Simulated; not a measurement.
A plane-wave DFT run (scalar-relativistic PAW potentials unless the input names others): input and command.

```yaml
crystal:
  lattice:
    - [1.3585162111, 0.7843397002, 4.4361291345]
    - [-1.3585162111, 0.7843397002, 4.4361291345]
    - [0.0, -1.5686794003, 4.4361291345]
  atoms:
    - { symbol: Li, position: [0.0, 0.0, 0.0] }
    - { symbol: Al, position: [0.5, 0.5, 0.5] }
    - { symbol: O, position: [0.2135622242, 0.2135622242, 0.2135622242] }
    - { symbol: O, position: [0.7864377758, 0.7864377758, 0.7864377758] }
basis:
  ecutwfc: 420
  xc_grid: 4
kpoints:
  mp_grid: { grid: [9, 9, 9] }
hamiltonian:
  xc: pbe
scf:
  occupations: { method: gaussian, width: 0.02 }
output:
  forces: true
  eigenvalues: true
  stress: true
```

```bash
dft run input.yaml --threads 1 --pin off --max-ram 1331MiB --backend cpu --events-out ev --progress --plain --runs-dir out
```

Abridged log:
```
Basis set: ecut = 420 eV, 555 PW (Γ), FFT grids on a1−a3, a2−a3, a3, exchange–correlation on 80×80×128 points (64 copies of the dense FFT grid, shifted against one another)
Bands: 13, of which v1, the nominal top of the filled ones, is band 9 counted from 1 (8 counted from 0)
Symmetry: 12 space group operations
k-points: 85 of 729
SCF iter   1: F=—  HF=-1877.391328 eV  |F-HF|=—  |Δ(HF+E_count)|=         —  Δρ=7.31e-3  dr2=1.34e-2  ethr=1.77e-3  ⟨swp⟩=6.1  Hψ=6967  notcnv=0
SCF iter   2: F=—  HF=-1877.388364 eV  |F-HF|=—  |Δ(HF+E_count)|=   2.96e-3  Δρ=2.03e-3  dr2=6.63e-4  ethr=7.44e-5  ⟨swp⟩=3.0  Hψ=2611  notcnv=0
SCF iter   3: F=—  HF=-1877.388523 eV  |F-HF|=—  |Δ(HF+E_count)|=   1.60e-4  Δρ=5.45e-4  dr2=3.69e-5  ethr=3.68e-6  ⟨swp⟩=2.8  Hψ=1873  notcnv=0
SCF iter   4: F=—  HF=-1877.388568 eV  |F-HF|=—  |Δ(HF+E_count)|=   4.42e-5  Δρ=7.14e-5  dr2=9.28e-7  ethr=2.05e-7  ⟨swp⟩=2.5  Hψ=1700  notcnv=0
SCF iter   5: F=-1877.388568 eV  HF=-1877.388568 eV  |F-HF|=3.37e-8  |Δ(HF+E_count)|=   9.25e-8  Δρ=1.43e-5  dr2=2.74e-8  ethr=5.16e-9  ⟨swp⟩=2.1  Hψ=1648  notcnv=0
SCF iter   6: F=-1877.388568 eV  HF=-1877.388568 eV  |F-HF|=1.23e-9  |Δ(HF+E_count)|=   3.91e-8  Δρ=2.65e-6  dr2=1.19e-9  ethr=1.52e-10  ⟨swp⟩=2.2  Hψ=3948  notcnv=0
SCF 1 converged in 6 iterations: F = -1877.388568 eV  dr2 = 1.19e-9
SCF converged after 6 iterations
Free energy (F): -1877.388568 eV
Harris-Foulkes:  -1877.388568 eV  (|F-HF|=1.23e-9)
Internal energy: -1877.388568 eV  (E = F + TS)
E sigma→0 (E₀):  -1877.388568 eV
Fermi energy:    11.847282 eV
--- Forces (eV/Å), atoms counted from 1 ---
  atom   1  Li     0.00000000     0.00000000     0.00000000
  atom   2  Al     0.00000000     0.00000000     0.00000000
  atom   3  O      0.00000000     0.00000000    13.98591399
  atom   4  O      0.00000000     0.00000000   -13.98591399
--- Stress (GPa, compression-positive) ---
      121.148254       0.000000       0.000000
        0.000000     121.148254       0.000000
        0.000000       0.000000      90.964231
  P = ⅓ Tr σ = 111.0869 GPa (1110.869 kbar)
```

Apart from outputs and empty bands, the input differs from a reference run on usual settings in basis.xc_grid: not typed → 4. The reference, at the same geometry (not necessarily relaxed), gave pressure 111.09 GPa, largest force 13.986 eV/Å, gap on the mesh 5.55 eV. This run converged in 6 SCF iterations (reference: 6) with an energy at zero smearing within 0.01 meV/atom of the reference's, pressure 111.09 GPa, largest force 13.986 eV/Å, gap on the mesh 5.55 eV.

Of two timed runs behind this (inputs of 4 atoms), the shorter took 3.8 s of wall time and the longer 4.2 s, on one thread (processor not recorded). Of these: PBE single point, 3.8 s. The program was a development build.
